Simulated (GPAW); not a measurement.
# InAs (F-43m) in GPAW: settings compared, part 2 of 2

GPAW 26.7.0. Earlier steps stand in the parts before.

### Step 4. Band structure, PBE

Contents of run.py:

```python
import spglib
from ase import Atoms
from ase.dft.bandgap import bandgap
from ase.io import read, write
from gpaw import GPAW

atoms = read('InAs.cif')
cell, positions, numbers = spglib.find_primitive(
    (atoms.cell[:], atoms.get_scaled_positions(), atoms.numbers), symprec=1e-4)
atoms = Atoms(numbers, cell=cell, scaled_positions=positions, pbc=True)

calc = GPAW(mode='lcao',
            h=0.16,
            basis='dzp',
            xc='PBE',
            kpts={'size': (6, 6, 6), 'gamma': True},
            occupations={'name': 'fermi-dirac', 'width': 0.05},
            convergence={'density': 1e-05, 'energy': 1e-05},
            maxiter=150,
            txt='gpaw.txt')
atoms.calc = calc
energy = atoms.get_potential_energy()
forces = atoms.get_forces()
calc.write('gs.gpw')
write('result.traj', atoms)
print(f'Energy: {energy:.6f} eV')
print('Forces (eV/A):')
print(forces.round(4))
print('Fermi level:', round(calc.get_fermi_level(), 4), 'eV')
print(f'Gap: {bandgap(calc)[0]:.4f} eV, direct: {bandgap(calc, direct=True)[0]:.4f} eV')

path = atoms.cell.bandpath('GXWKGLUWLK,UX', npoints=80, eps=1e-4)
bs_calc = calc.fixed_density(kpts=path, symmetry='off', txt='bands.txt')
bs = bs_calc.band_structure()
bs.write('bs.json')
print(f'Gap on the path: {bandgap(bs_calc)[0]:.4f} eV')
```

Contents of InAs.cif:

```cif
data_InAs
_cell_length_a 6.03600000
_cell_length_b 6.03600000
_cell_length_c 6.03600000
_cell_angle_alpha 90.00000000
_cell_angle_beta 90.00000000
_cell_angle_gamma 90.00000000
_space_group_name_H-M_alt 'F-43m'
_space_group_name_Hall 'F -4 2 3'
_space_group_IT_number 216
loop_
_space_group_symop_operation_xyz
'x,y,z'
'y,-x,-z'
'-x,-y,z'
'-y,x,-z'
'x,-y,-z'
'y,x,z'
'-x,y,-z'
'-y,-x,z'
'z,x,y'
'-z,y,-x'
'z,-x,-y'
'-z,-y,x'
'-z,x,-y'
'z,y,x'
'-z,-x,y'
'z,-y,-x'
'y,z,x'
'-x,-z,y'
'-y,z,-x'
'x,-z,-y'
'-y,-z,x'
'x,z,y'
'y,-z,-x'
'-x,z,-y'
'x,y+1/2,z+1/2'
'y,-x+1/2,-z+1/2'
'-x,-y+1/2,z+1/2'
'-y,x+1/2,-z+1/2'
'x,-y+1/2,-z+1/2'
'y,x+1/2,z+1/2'
'-x,y+1/2,-z+1/2'
'-y,-x+1/2,z+1/2'
'z,x+1/2,y+1/2'
'-z,y+1/2,-x+1/2'
'z,-x+1/2,-y+1/2'
'-z,-y+1/2,x+1/2'
'-z,x+1/2,-y+1/2'
'z,y+1/2,x+1/2'
'-z,-x+1/2,y+1/2'
'z,-y+1/2,-x+1/2'
'y,z+1/2,x+1/2'
'-x,-z+1/2,y+1/2'
'-y,z+1/2,-x+1/2'
'x,-z+1/2,-y+1/2'
'-y,-z+1/2,x+1/2'
'x,z+1/2,y+1/2'
'y,-z+1/2,-x+1/2'
'-x,z+1/2,-y+1/2'
'x+1/2,y,z+1/2'
'y+1/2,-x,-z+1/2'
'-x+1/2,-y,z+1/2'
'-y+1/2,x,-z+1/2'
'x+1/2,-y,-z+1/2'
'y+1/2,x,z+1/2'
'-x+1/2,y,-z+1/2'
'-y+1/2,-x,z+1/2'
'z+1/2,x,y+1/2'
'-z+1/2,y,-x+1/2'
'z+1/2,-x,-y+1/2'
'-z+1/2,-y,x+1/2'
'-z+1/2,x,-y+1/2'
'z+1/2,y,x+1/2'
'-z+1/2,-x,y+1/2'
'z+1/2,-y,-x+1/2'
'y+1/2,z,x+1/2'
'-x+1/2,-z,y+1/2'
'-y+1/2,z,-x+1/2'
'x+1/2,-z,-y+1/2'
'-y+1/2,-z,x+1/2'
'x+1/2,z,y+1/2'
'y+1/2,-z,-x+1/2'
'-x+1/2,z,-y+1/2'
'x+1/2,y+1/2,z'
'y+1/2,-x+1/2,-z'
'-x+1/2,-y+1/2,z'
'-y+1/2,x+1/2,-z'
'x+1/2,-y+1/2,-z'
'y+1/2,x+1/2,z'
'-x+1/2,y+1/2,-z'
'-y+1/2,-x+1/2,z'
'z+1/2,x+1/2,y'
'-z+1/2,y+1/2,-x'
'z+1/2,-x+1/2,-y'
'-z+1/2,-y+1/2,x'
'-z+1/2,x+1/2,-y'
'z+1/2,y+1/2,x'
'-z+1/2,-x+1/2,y'
'z+1/2,-y+1/2,-x'
'y+1/2,z+1/2,x'
'-x+1/2,-z+1/2,y'
'-y+1/2,z+1/2,-x'
'x+1/2,-z+1/2,-y'
'-y+1/2,-z+1/2,x'
'x+1/2,z+1/2,y'
'y+1/2,-z+1/2,-x'
'-x+1/2,z+1/2,-y'
loop_
_atom_site_label
_atom_site_type_symbol
_atom_site_symmetry_multiplicity
_atom_site_Wyckoff_symbol
_atom_site_fract_x
_atom_site_fract_y
_atom_site_fract_z
_atom_site_occupancy
In1 In 4 a 0.0000000000 0.0000000000 0.0000000000 1
As1 As 4 c 0.2500000000 0.2500000000 0.2500000000 1
```

Potentials or basis: GPAW PAW data sets (gpaw-data 1.2.1), lcao:dzp.

Command:

```bash
OMP_NUM_THREADS=1 python run.py
```

Results (log left out):

* Free energy: -7.3821 eV
* Band gap along the path: none (metal or under the smearing width)

Levels at the corners of the path, in eV from the Fermi level:
| point | band 7 | band 8 | band 9 | band 10 | band 11 | band 12 |
| --- | --- | --- | --- | --- | --- | --- |
| Γ | -0.18 | -0.04 | -0.04 | -0.04 | 3.93 | 3.93 |
| X | -5.92 | -2.38 | -2.38 | 1.54 | 2.13 | 9.54 |
| W | -5.77 | -3.02 | -2.94 | 4.35 | 4.41 | 5.17 |
| K | -5.78 | -3.34 | -2.00 | 2.13 | 4.43 | 7.70 |
| Γ | -0.18 | -0.04 | -0.04 | -0.04 | 3.93 | 3.93 |
| L | -5.85 | -1.04 | -1.04 | 0.98 | 4.90 | 4.90 |
| U | -5.78 | -3.34 | -2.00 | 2.13 | 4.43 | 7.70 |
| W | -5.77 | -3.02 | -2.94 | 4.35 | 4.41 | 5.17 |
| L | -5.85 | -1.04 | -1.04 | 0.98 | 4.90 | 4.90 |
| K | -5.78 | -3.34 | -2.00 | 2.13 | 4.43 | 7.70 |
| U | -5.78 | -3.34 | -2.00 | 2.13 | 4.43 | 7.70 |
| X | -5.92 | -2.38 | -2.38 | 1.54 | 2.13 | 9.54 |

Caveat: the real-space grid adds noise to forces; spin-orbit coupling is left out, which moves the levels of the heavy elements; the basis of atomic orbitals isn't converged, which shifts pressures, moduli and gaps.

### Step 5. Equation of state, BLYP

Contents of run.py:

```python
from ase.eos import EquationOfState
from ase.io import Trajectory
from ase.spacegroup import crystal
from ase.units import GPa
from gpaw import GPAW, PW, setup_paths

setup_paths.insert(0, '.')

# In 4a
# As 4c
atoms = crystal(['In', 'As'],
                basis=[[0.0, 0.0, 0.0],
                       [0.25, 0.25, 0.25]],
                spacegroup=216, setting=1,  # F-43m
                cellpar=[6.036, 6.036, 6.036, 90.0, 90.0, 90.0],
                primitive_cell=True)

traj = Trajectory('eos.traj', 'w')
volumes, energies = [], []
for x in [0.94, 0.96, 0.98, 1.0, 1.02, 1.04, 1.06]:
    a = atoms.copy()
    a.set_cell(atoms.cell * x**(1 / 3), scale_atoms=True)
    calc = GPAW(mode=PW(600),
                xc='BLYP',
                kpts={'size': (6, 6, 6), 'gamma': True},
                occupations={'name': 'fermi-dirac', 'width': 0.05},
                nbands=18,
                convergence={'density': 1e-05, 'energy': 1e-05},
                eigensolver='davidson',
                maxiter=150,
                txt=f'eos-{x:.2f}.txt')
    a.calc = calc
    energies.append(a.get_potential_energy(force_consistent=True))
    volumes.append(a.get_volume())
    p = -a.get_stress()[:3].mean() / GPa
    calc.write(f'eos-{x:.2f}.gpw')
    traj.write(a)
    print(f'{x:.2f} {volumes[-1]:10.4f} A^3 {energies[-1]:14.6f} eV {p:9.3f} GPa', flush=True)

v0, e0, B = EquationOfState(volumes, energies, eos='birchmurnaghan').fit()
print(f'V0 = {v0:.4f} A^3, E0 = {e0:.6f} eV, B0 = {B / GPa:.2f} GPa')
```

Potentials or basis: PAW data sets generated in the run's folder for this functional, pw.

Command:

```bash
gpaw-setup -f BLYP As In
OMP_NUM_THREADS=1 python run.py
```

It converged, with:

```
Equilibrium volume : 31.23 Å³/atom (rough: see the caveat)
Bulk modulus       : 44 GPa (rough)
```

Energy against volume, from the lowest point:
| volume (Å³/atom) | energy (meV/atom) |
| --- | --- |
| 25.840 | 154.81 |
| 26.389 | 115.58 |
| 26.939 | 82.44 |
| 27.489 | 54.70 |
| 28.039 | 32.11 |
| 28.588 | 14.02 |
| 29.138 | 0.00 |

Caveat: the minimum lies near or beyond the end of the volumes run.

### Step 6. Equation of state, PBE

Contents of run.py:

```python
from ase import Atoms
from ase.eos import EquationOfState
from ase.io import Trajectory
from ase.units import GPa
from gpaw import GPAW, PW

atoms = Atoms(['In', 'As'],
              cell=[[0.0, 3.018, 3.018],
                    [3.018, 0.0, 3.018],
                    [3.018, 3.018, 0.0]],
              scaled_positions=[[0.0, 0.0, 0.0],
                                [0.75, 0.75, 0.75]],
              pbc=True)

traj = Trajectory('eos.traj', 'w')
volumes, energies = [], []
for x in [0.94, 0.96, 0.98, 1.0, 1.02, 1.04, 1.06]:
    a = atoms.copy()
    a.set_cell(atoms.cell * x**(1 / 3), scale_atoms=True)
    calc = GPAW(mode=PW(600),
                xc='PBE',
                kpts={'size': (6, 6, 6), 'gamma': True},
                occupations={'name': 'fermi-dirac', 'width': 0.05},
                nbands=18,
                convergence={'density': 1e-05, 'energy': 1e-05},
                maxiter=150,
                txt=f'eos-{x:.2f}.txt')
    a.calc = calc
    energies.append(a.get_potential_energy(force_consistent=True))
    volumes.append(a.get_volume())
    p = -a.get_stress()[:3].mean() / GPa
    calc.write(f'eos-{x:.2f}.gpw')
    traj.write(a)
    print(f'{x:.2f} {volumes[-1]:10.4f} A^3 {energies[-1]:14.6f} eV {p:9.3f} GPa', flush=True)

v0, e0, B = EquationOfState(volumes, energies, eos='birchmurnaghan').fit()
print(f'V0 = {v0:.4f} A^3, E0 = {e0:.6f} eV, B0 = {B / GPa:.2f} GPa')
```

Potentials or basis: GPAW PAW data sets (gpaw-data 1.2.1), pw.

Command:

```bash
OMP_NUM_THREADS=1 python run.py
```

Results (log left out):

- Equilibrium volume: 29.50 Å³/atom (rough: see the caveat)
- Bulk modulus: 51 GPa (rough)

Energy against volume, from the lowest point:
| volume (Å³/atom) | energy (meV/atom) |
| --- | --- |
| 25.840 | 89.51 |
| 26.389 | 62.09 |
| 26.939 | 40.33 |
| 27.489 | 23.70 |
| 28.039 | 11.73 |
| 28.588 | 3.98 |
| 29.138 | 0.00 |

Caveat: the minimum lies near or beyond the end of the volumes run.

### Step 7. Against experiment

Step 3. A measured gap of InAs is 0.418 eV (direct; 4.2 K; a printed reference work, data compilation); the calculated 0.00 eV misses it by -0.42 eV. The value is that of C09-vdW, without temperature or zero-point motion.

Step 4. A measured gap of InAs is 0.418 eV (direct; 4.2 K; a printed reference work, data compilation); the calculated 0.00 eV misses it by -0.42 eV. Spin-orbit coupling on As, In is left out. The value is that of PBE in an atomic basis (GPAW PAW data sets (gpaw-data 1.2.1), lcao:dzp), whose error adds to the functional's,, without temperature or zero-point motion. Semilocal functionals fall short of measured gaps as a rule.
